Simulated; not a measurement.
## Could Al3GaN4 exist in this structure?

Plane-wave DFT with scalar-relativistic PAW potentials. The crystal relaxes under PBE to P-43m with a = 4.439 Å, 10.93 Å³/atom. No spin polarisation. Whether it is the stable form of this composition wasn't checked.

```cif
data_structure
_symmetry_space_group_name_H-M 'P-43m'
_symmetry_Int_Tables_number 215
_cell_length_a 4.4386
_cell_length_b 4.4386
_cell_length_c 4.4386
_cell_angle_alpha 90.000
_cell_angle_beta 90.000
_cell_angle_gamma 90.000
_cell_volume 87.45
loop_
_atom_site_label
_atom_site_type_symbol
_atom_site_symmetry_multiplicity
_atom_site_Wyckoff_symbol
_atom_site_fract_x
_atom_site_fract_y
_atom_site_fract_z
_atom_site_occupancy
Al1 Al 3 c 0.50000 0.50000 0.00000 1
Ga1 Ga 1 a 0.00000 0.00000 0.00000 1
N1 N 4 e 0.74405 0.74405 0.25595 1
```

Task: Test it against the elements, against displacements at the zone centre and against strain.

Result:
- Energy over the elements: -1.118 eV/atom (PBE, standard states in the same functional, gases uncorrected)
- Optical modes at Γ: all 21 real, 242 to 701 cm⁻¹ (PBEsol, without the LO-TO term)
- Least eigenvalue of the elastic tensor: 127 GPa (PBEsol)

It passes all three tests. So it is a local minimum against everything tried and bound against the elements. Modes at other wave vectors, other structures and decomposition into other compounds weren't tested here. The modes and the tensor belong to cells relaxed at their own level (10.70 Å³/atom for the tensor), not to the cell shown.

Timing: 9 timed runs behind this needed 0.42 s to 2.2 min of wall time each (median 4.8 s), on 1 to 4 threads of AMD EPYC 9R45 (Zen 5) or Intel Xeon at 2.7 GHz (where recorded). Of these: PBE cell relaxation (8 atoms), 7.3 s on 2 threads; PBEsol phonon run, 2.2 min on 2 threads; PBEsol elastic-constant run (8 atoms), 2.2 min on 2 threads. The times give a sense of scale, and aren't a controlled comparison. Some hosts were shared with other jobs. The program was a development build.
